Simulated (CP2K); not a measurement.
The system is YCu.

```xyz
2
Lattice="3.4581 0.0000 0.0000 0.0000 3.4581 0.0000 0.0000 0.0000 3.4581" Properties=species:S:1:pos:R:3 pbc="T T T"
Y     0.0000    0.0000    0.0000
Cu    1.7291    1.7291    1.7291
```

The cell comes from a database or a generator and needn't be the stable form of this composition.

Base run:

| Item | Value |
| --- | --- |
| Program | CP2K 2026.2 |
| Functional | BEEF-vdW |
| Potentials or basis | POTENTIAL_UZH Y GTH-PBE-q11, Cu GTH-PBE-q11; TZVP-MOLOPT-PBE-GTH basis |
| Density cutoff | 9184 eV |
| k mesh | 8 × 8 × 8 |
| Occupations | fermi-dirac, width 0.05 eV |
| Spin | no spin polarisation |

Its results: band gap on the k mesh none (metal or under the smearing width); pressure 3.1 GPa.

After a change of settings the same cell gave: band gap on the k mesh none (metal or under the smearing width); pressure -4.7 GPa. Which change was it?
A. functional from BEEF-vdW to PBEsol
B. functional from BEEF-vdW to rev-vdW-DF2
C. functional from BEEF-vdW to LDA
D. functional from BEEF-vdW to revPBE

C.

Caveats: the potentials were made for another functional, which shifts forces and pressure; the basis of atomic orbitals isn't converged, which shifts pressures, moduli and gaps.

Runs at the PBE level aren't shown here.

Cost: 6 timed runs behind this (inputs of 2 atoms) took 87 s to 4.5 min of wall time each (median 1.7 min), on one thread of Arm Neoverse V2. Of these: LDA band structure, 87 s; PBEsol band structure, 88 s; revPBE single point, 1.7 min; BEEF-vdW single point, 2 min. The times give a sense of scale, and aren't a controlled comparison. The hosts were shared with other jobs, which can slow a run.
